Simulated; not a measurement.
Space group Pm-3m (No. 221). a = 3.324 Å, b = 3.324 Å, c = 3.324 Å, α = 90.00°, β = 90.00°, γ = 90.00°
| atom | site | symmetry | x | y | z |
| --- | --- | --- | --- | --- | --- |
| Mn | 1b | m-3m | 0.5000 | 0.5000 | 0.5000 |
| Hg | 1a | m-3m | 0.0000 | 0.0000 | 0.0000 |

Equation of state of this MnHg structure (not necessarily the ground state), with shape and atoms relaxed at each volume where symmetry leaves them free. It has no gap at any of these volumes. Theory: DFT PBE, scalar-relativistic, plane waves, PAW.

Settings: cutoff 420 eV, Γ-centred mesh 12×12×12 on the computed 2-atom cell, Gaussian smearing of 0.10 eV; collinear spin.

```json
{"V (Å³/atom)": "17.264", "E − E(largest V) (meV/atom)": "3.48", "P (GPa)": "4.76"}
{"V (Å³/atom)": "17.815", "E − E(largest V) (meV/atom)": "-9.16", "P (GPa)": "2.43"}
{"V (Å³/atom)": "18.366", "E − E(largest V) (meV/atom)": "-13.89", "P (GPa)": "0.00"}
{"V (Å³/atom)": "18.917", "E − E(largest V) (meV/atom)": "-10.18", "P (GPa)": "-2.11"}
{"V (Å³/atom)": "19.468", "E − E(largest V) (meV/atom)": "0.00", "P (GPa)": "-3.79"}
```

Fit a third-order Birch–Murnaghan equation to E(V).

V0 = 18.39 Å³/atom, B0 = 74 GPa, B0' = 2.0.

Spin-orbit coupling is left out, which matters for the bands of heavy elements. Only parallel moments were tried here.

Wall times with 2 atoms in the input, where recorded: PBE fixed-volume relaxation (4 runs), 39 to 42 s each on one thread of Arm Neoverse V2; PBE cell relaxation, 1.7 min on one thread of Intel Xeon Platinum 8488C (Sapphire Rapids). The times give a sense of scale, and aren't a controlled comparison. The hosts were shared, so the times are rough. The program was a development build.
